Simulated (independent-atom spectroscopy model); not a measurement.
**Ca₃BiN: electron backscattering and penetration**

Material: Ca₃BiN, density 4.879 g/cm³ (from a cell in the Crystallography Open Database). Simulated by single-scattering Monte Carlo in a thick homogeneous target (6000 tracks per energy, so values carry statistical noise): Dirac partial-wave elastic cross sections of free atoms and continuous slowing down by the Joy-Luo formula, without straggling or secondary electrons. Tracks are followed down to 3 % of the beam energy or 100 eV, whichever is larger.

Input settings:

```yaml
task: "sem"
elements: ["Ca", "Bi", "N"]
counts: [3, 1, 1]
density: 4.879   # g/cm^3
beam_energy: [5, 20, 25]   # keV
tilt: 60   # deg
```

Beam tilt 60° from the normal.

```tsv
beam (keV)	backscatter coefficient	mean exit energy / beam energy	depth holding 99 % of tracks (nm)	median deposition depth (nm)	radius holding 90 % of exits (nm)
5	0.53	0.77	200	47	120
20	0.57	0.80	1800	450	1000
25	0.57	0.81	2500	650	1400
```

Run: 1.3 s of CPU time on 1 thread of Intel(R) Xeon(R) Processor @ 2.60GHz (shared host), peak memory 0.87 GiB.
